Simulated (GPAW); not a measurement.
Input of a GPAW 26.7.0 run:

Contents of run.py:

```python
from ase.eos import EquationOfState
from ase.io import Trajectory
from ase.spacegroup import crystal
from ase.units import GPa
from gpaw import GPAW, PW

# Se 4c
# Mn 4a
atoms = crystal(['Se', 'Mn'],
                basis=[[0.25, 0.25, 0.25],
                       [0.0, 0.0, 0.0]],
                spacegroup=216, setting=1,  # F-43m
                cellpar=[5.82, 5.82, 5.82, 90.0, 90.0, 90.0],
                primitive_cell=True)
atoms.set_initial_magnetic_moments([0.0, 4.0])

traj = Trajectory('eos.traj', 'w')
volumes, energies = [], []
for x in [0.94, 0.96, 0.98, 1.0, 1.02, 1.04, 1.06]:
    a = atoms.copy()
    a.set_cell(atoms.cell * x**(1 / 3), scale_atoms=True)
    calc = GPAW(mode=PW(600),
                xc='MGGA_X_TPSS+MGGA_C_TPSS',
                kpts={'size': (6, 6, 6), 'gamma': True},
                occupations={'name': 'fermi-dirac', 'width': 0.05},
                nbands=21,
                convergence={'density': 1e-05, 'energy': 1e-05},
                eigensolver='davidson',
                maxiter=150,
                txt=f'eos-{x:.2f}.txt')
    a.calc = calc
    energies.append(a.get_potential_energy(force_consistent=True))
    volumes.append(a.get_volume())
    p = -a.get_stress()[:3].mean() / GPa
    calc.write(f'eos-{x:.2f}.gpw')
    traj.write(a)
    print(f'{x:.2f} {volumes[-1]:10.4f} A^3 {energies[-1]:14.6f} eV {p:9.3f} GPa', flush=True)

v0, e0, B = EquationOfState(volumes, energies, eos='birchmurnaghan').fit()
print(f'V0 = {v0:.4f} A^3, E0 = {e0:.6f} eV, B0 = {B / GPa:.2f} GPa')
```

Potentials or basis: GPAW PAW data sets (gpaw-data 1.2.1), pw.

Run with:

```sh
$ OMP_NUM_THREADS=1 python run.py
```

Task: What does it give for the bulk modulus?

Result: 59 GPa (rough).

Task: What does it give for the equilibrium volume?

Result: 26.11 Å³/atom (rough: see the caveat).

Energy against volume, from the lowest point:
```tsv
volume (Å³/atom)	energy (meV/atom)
23.164	57.73
23.656	40.71
24.149	26.50
24.642	14.90
25.135	6.61
25.628	1.73
26.121	0.00
```

Caveat: the fit is doubtful: noisy points or a state that changes with volume; the minimum lies near or beyond the end of the volumes run; the PAW data sets were made with another functional, which shifts forces and pressure a little.

Run time: a run of the TPSS equation of state behind this (2 atoms in its input) took 12 min of wall time on one thread of Arm Neoverse V2. The host was shared with other jobs, which can slow a run.
